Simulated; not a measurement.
Settings compared: RbAuI3

Run with:

```bash
dft run input.yaml --threads 1 --pin off --max-ram 2560MiB --backend cpu --events-out ev --progress --plain --runs-dir out
```

The input file (plane waves):

```yaml
crystal:
  lattice:
    - [3.382231, 3.978411, 5.920379]
    - [3.382231, -3.978411, 5.920379]
    - [8.752303, 0.0, 0.0]
  atoms:
    - { symbol: Au, position: [0.0, 0.0, 0.0] }
    - { symbol: Au, position: [0.5, 0.5, 0.5] }
    - { symbol: Rb, position: [0.7328, 0.7328, 0.7643] }
    - { symbol: Rb, position: [0.2672, 0.2672, 0.2357] }
    - { symbol: I, position: [0.27012, 0.80132, 0.18228] }
    - { symbol: I, position: [0.19868, 0.72988, 0.81772] }
    - { symbol: I, position: [0.72988, 0.19868, 0.81772] }
    - { symbol: I, position: [0.80132, 0.27012, 0.18228] }
    - { symbol: I, position: [0.71716, 0.71716, 0.35074] }
    - { symbol: I, position: [0.28284, 0.28284, 0.64926] }
  symmetry: { tolerance: 0.0003 }
kpoints:
  mp_grid: { grid: [3, 3, 3], shift: [0, 0, 0] }
magnetization:
  spin_polarized: false
scf:
  occupations: { method: fermi_dirac }
hamiltonian:
  pseudopotentials: { kind: paw }
  xc: pbe
basis:
  ecutwfc: 420
output:
  forces: true
  stress: true
  eigenvalues: true
  write_density: true
  write_potential: true
  elf: true
  volumetric_format: npy
```

Origin of the cell: a database entry, scaled a little.

The smearing width isn't typed, so it takes its default of 0.1 eV.

Output of this run (shortened):

```
SCF iter   1: F=—  HF=-77917.581411 eV  Δρ=9.68e-4  dr2=3.77e-3  defer=49
SCF iter   2: F=—  HF=-77917.586578 eV  Δρ=4.93e-4  dr2=8.34e-4  defer=54
SCF iter   3: F=—  HF=-77917.587064 eV  Δρ=2.54e-4  dr2=2.27e-4  defer=54
SCF iter   4: F=—  HF=-77917.587348 eV  Δρ=6.48e-5  dr2=1.97e-5  defer=54
SCF iter   5: F=—  HF=-77917.587374 eV  Δρ=2.44e-5  dr2=4.65e-6  defer=54
SCF iter   6: F=—  HF=-77917.587377 eV  Δρ=1.39e-5  dr2=1.10e-6  defer=54
SCF iter   7: F=—  HF=-77917.587377 eV  Δρ=4.00e-6  dr2=1.59e-7  defer=54
SCF iter   8: F=-77917.587377 eV  HF=-77917.587377 eV  Δρ=1.56e-6  dr2=2.00e-8
SCF 1 converged in 8 iterations: F = -77917.587377 eV  dr2 = 2.00e-8
SCF converged after 8 iterations
Free energy (F): -77917.587377 eV
Harris-Foulkes:  -77917.587377 eV  (|F-HF|=8.06e-9)
Internal energy: -77917.580570 eV  (E = F + TS)
E sigma→0 (E₀):  -77917.583974 eV
Entropy (-TS):   -0.006807 eV (-0.681 meV/atom)
Fermi energy:    5.294791 eV
--- Per-component energies (eV) ---
  E_band       = -3456.390729
  E_kinetic    = 2728.067721
  E_local      = -22345.396847  (includes V_loc(G=0)·N_el)
  E_nonlocal   = -51.545194
  E_hartree    = 10551.219193
  E_xc         = -1484.961189
  E_vxc        = -1594.680453  (∫ρ·V_xc dr)
  E_paw        = -53546.138647  (= ΣΔE_a)
  E_vpaw       = -3295.278049  (= ΣTr[D̂ρ^β])
  E_aug_tail   = 0.002786  (compensation charges beyond the density's cutoff)
  E_ewald      = -13768.828394
  E_smearing   = -0.006807  (= −TS)
  Σ components = -77917.587377   (vs F -77917.587377, Δ=0.00e0)
--- Forces (eV/Å), atoms counted from 1 ---
  atom   1  Au     0.000000     0.000000     0.000000
  atom   2  Au     0.000000     0.000000     0.000000
  atom   3  Rb     0.018943     0.000000    -0.020787
[… 2 lines left out …]
  atom   6  I     -0.257467     0.269052    -0.061654
  atom   7  I     -0.257467    -0.269052    -0.061654
  atom   8  I      0.257467    -0.269052     0.061654
  atom   9  I      0.044874     0.000000     0.296061
  atom  10  I     -0.044874     0.000000    -0.296061
  max |Σ_I F_I| component: 5.55e-17 eV/Å
--- Stress (GPa, compression-positive) ---
        1.330441       0.000000       0.094927
        0.000000       1.320285       0.000000
        0.094927       0.000000       1.410009
  P = ⅓ Tr σ = 1.3536 GPa (13.536 kbar)
```

The same input was run again with these changes:

1. `scf.occupations.method` fermi_dirac → tetrahedron_uncorrected; `scf.n_extra_bands` default → 2
2. `scf.initial_density.chi_scale` default → 0.1
3. `basis.ecutwfc` 420 → "200 eV"; `scf.lower_state_search` default → light; `hamiltonian.xc` pbe → rpbe
4. `kpoints.mp_grid.grid` [3, 3, 3] → [2, 2, 2]; `magnetization` { spin_polarized: false } → { spin_polarized: true } (starts: random); `basis.ecutwfc` 420 → "36.7 Ry"; typed moments: Au1 1, Au2 1, Rb3 -4, Rb4 1, I5 -2, I6 1, I7 -2, I8 -2, I9 -1, I10 -2

```
 run        end  SCF iterations  P (GPa)  max force component (eV/Å)  moment (μB)  ΔE(σ→0) (meV/atom)
base  converged               8     1.35                       0.296            –                   0
   1  converged               8     1.35                       0.296            –               -0.24
   2  converged              11     1.35                       0.296            –                0.00
   3  converged               9     2.16                       0.465            –                   –
   4  converged              15     1.41                       0.309         0.00                4.88
```

Energies are compared only where functional, datasets, charge and starting cell are the same.

Not properties of the system: run 3 (too coarse or loose: `basis.ecutwfc` = "200 eV"), run 4 (too coarse or loose: `kpoints.mp_grid.grid` = [2, 2, 2]).

Caveats of the base run: no spin-orbit coupling, though heavy elements are present.

Run 3: forces of this functional can be a tenth off on datasets made under PBE; the cutoff lies below the datasets' advice.
Run 4: a starting moment was lost; the k mesh is coarse if the cell is a metal.

The base run ran for 21 s of wall time on 1 CPU thread(s) of a shared host, from the program's own first density.
